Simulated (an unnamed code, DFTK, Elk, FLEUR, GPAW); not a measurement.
## Fitting the PBEsol energy curve of AgCl

```cif
data_structure
_symmetry_space_group_name_H-M 'Fm-3m'
_symmetry_Int_Tables_number 225
_cell_length_a 5.4700
_cell_length_b 5.4700
_cell_length_c 5.4700
_cell_angle_alpha 90.000
_cell_angle_beta 90.000
_cell_angle_gamma 90.000
_cell_volume 163.67
loop_
_atom_site_label
_atom_site_type_symbol
_atom_site_symmetry_multiplicity
_atom_site_Wyckoff_symbol
_atom_site_fract_x
_atom_site_fract_y
_atom_site_fract_z
_atom_site_occupancy
Ag1 Ag 4 a 0.00000 0.00000 0.00000 1
Cl1 Cl 4 b 0.50000 0.00000 0.00000 1
```

The cell was scaled at fixed shape and fractions and run with FLEUR, all-electron, FLAPW; PBEsol, k mesh 8 × 8 × 8 on the cell of 2 atoms, fermi-dirac occupations of 0.05 eV, no spin polarisation, no spin-orbit coupling. Energies are those that the program minimises, any entropy of the smearing included.

| V (Å³/atom) | energy over the lowest row (meV/atom) |
| --- | --- |
| 19.2309 | 9.162 |
| 19.6401 | ? |
| 20.0492 | 0.000 |
| 20.4584 | 0.258 |
| 20.8676 | 3.230 |
| 21.2768 | 8.586 |
| 21.6859 | 16.042 |

Problem. Fit the third-order Birch-Murnaghan form, give V0, B0 and B′, and predict the energy left open.

Solution. With y = (V0/V)^(2/3), E = E0 + (9 V0 B0/16) [(y - 1)³ B′ + (y - 1)² (6 - 4y)]. Least squares through the rows shown give V0 = 20.2155 Å³/atom, E0 = -0.245 meV, B0 = 56.58 GPa (1 eV/Å³ = 160.218 GPa) and B′ = 5.33, with a largest miss of 0.002 meV. At V = 19.6401 the form with these constants gives 2.829 meV; the run gave 2.831 meV an atom. Other set-ups at this level, from all their volumes (Å³/atom, GPa): DFTK, PseudoDojo SR PBEsol 0.4.1 standard (PBEsol): V0 20.211, B0 56.66; Elk, all-electron APW+lo, large basis: V0 20.208, B0 56.63; GPAW, PAW data sets generated for this functional: V0 20.279, B0 56.42; the unnamed code, all-electron LAPW, scalar-relativistic: V0 20.210, B0 56.58.

Wall-clock times with 2 atoms in the input: PBEsol equation of state in the unnamed code, 49 s on one thread. The hosts were shared with other jobs. The unnamed code was a development build.
